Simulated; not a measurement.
# Ge: the effect of target pressure

Crystal: Ge.

```
Ge
1.0
    -2.57449    2.57449    1.39741
     2.57449   -2.57449    1.39741
     2.57449    2.57449   -1.39741
Ge
2
Direct
  0.50000 0.50000 0.00000
  0.25000 0.75000 0.50000
```

This isn't the form of Ge at room conditions, which is diamond.

Alike in all runs:

* Program: an electronic-structure code
* Task: relaxation of cell and atoms
* Functional: PBEsol
* Potentials or basis: all-electron LAPW, scalar-relativistic
* Basis error allowed: 0.001 eV/atom
* k mesh: 11 × 11 × 11
* Occupations: fermi-dirac, width 0.05 eV
* Spin: no spin polarisation

Each run relaxes the cell or the atoms first.

| target pressure | relaxed volume (Å³/atom) |
| --- | --- |
| 0 GPa | 18.39 |
| 5 GPa | ? |
| 10 GPa | 16.61 |
| 20 GPa | 15.49 |
| 30 GPa | 14.67 |

What does the run with target pressure 5 GPa give?

Relaxed volume 17.38 Å³/atom.

Worked out: In Murnaghan's law V^(-B') rises as a straight line in P. The other rows fit best with B' = 4.3, V0 = 18.39 Å³/atom and B0 = 79 GPa, which gives 17.38 Å³/atom at 5 GPa, against the run's 17.38.

Caveats: the volume moved by over 15 % (some runs).

Timing: 5 timed runs behind this (PBEsol cell relaxation; inputs of 2 atoms) took 61 to 99 s of wall time each (median 93 s), on one thread of Arm Neoverse V2. Launch command: `dft run input.yaml --threads 1 --pin off --max-ram 3072MiB --backend cpu --events-out ev --progress --plain --runs-dir out`. The hosts were shared with other jobs. The program was a development build.
